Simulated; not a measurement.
# MgTe (F-43m): gap against strain (isotropic on every length)

A 2-atom cell of MgTe (F-43m) from a materials database, relaxed with r2SCAN, then strained (isotropic on every length; changes of length per length, axes as in the cell below) with the atoms relaxed again within the symmetry that is left. Space group F-43m (No. 216), cubic; conventional cell a = 6.466 Å, 33.80 Å³ an atom. Mg has 4 Te at 2.80 Å; Te has 4 Mg at 2.80 Å. The values are computed, spin-unpolarised, and not measurements.

```yaml
crystal:
  lattice:
    - [0.00000, 3.23312, 3.23312]
    - [3.23312, 0.00000, 3.23312]
    - [3.23312, 3.23312, 0.00000]
  atoms:
    - { symbol: Mg, position: [0.00000, 0.00000, 0.00000] }
    - { symbol: Te, position: [0.75000, 0.75000, 0.75000] }
```

Gaps are the least over each mesh (PBE 8×8×8, r2SCAN 8×8×8, HSE06 6×6×6 when unstrained) and the special points, which keep their unstrained names; stress is the change from the unstrained cell, compression positive.

```
strain (%)  gap, PBE (eV)  gap, r2SCAN (eV)  gap, HSE06 (eV)  edges, HSE06  mean stress, r2SCAN (GPa)  energy rise, r2SCAN (meV/atom)
     -5.98          2.534             2.933            3.250         Γ → X                     +10.09                           153.2
     -5.87          2.542             2.940            3.258         Γ → X                      +9.83                           147.1
     -5.21          2.584             2.980            3.300         Γ → X                      +8.33                           113.3
     -3.45          2.688             3.077            3.404         Γ → X                      +4.89                            46.8
       0.0          2.416             3.104            3.267             Γ                       0.00                             0.0
     +4.63          1.848             2.487            2.644             Γ                      -3.84                            66.6
```

Task: Estimate the row for a strain of -4.18 %.

Result:
```
strain (%)  gap, PBE (eV)  gap, r2SCAN (eV)  gap, HSE06 (eV)  edges, HSE06  mean stress, r2SCAN (GPa)  energy rise, r2SCAN (meV/atom)
     -4.18          2.647             3.038            3.363         Γ → X                      +6.23                            70.5
```

With HSE06 the edges change from Γ → X (indirect) to Γ (direct) between -3.45 and 0.0 %. With r2SCAN the edges change from Γ → X (indirect) to Γ (direct) between -3.45 and 0.0 %. With PBE the edges change from Γ → X (indirect) to Γ (direct) between -3.45 and 0.0 %.

Spin-orbit coupling is left out, which matters wherever the heavy atoms make up the band edges.

The meshes of the hybrids are coarse, so their gaps aren't converged to the digits shown.

Wall time of the runs with 2 atoms in the input: PBE single point (7 runs), 0.85 to 1.4 s each; r2SCAN single point (7 runs), 2.3 to 3.5 s each; HSE06 single point (7 runs), 26 to 43 s each. They ran on 4 threads of various Arm Neoverse and Intel Xeon processors. Launch command: `dft run input.yaml --threads 4 --pin off --max-ram 5529MiB --backend cpu --events-out ev --progress --plain --runs-dir out`. This isn't a like-for-like benchmark. The hosts were shared with other jobs. The program was a development build.
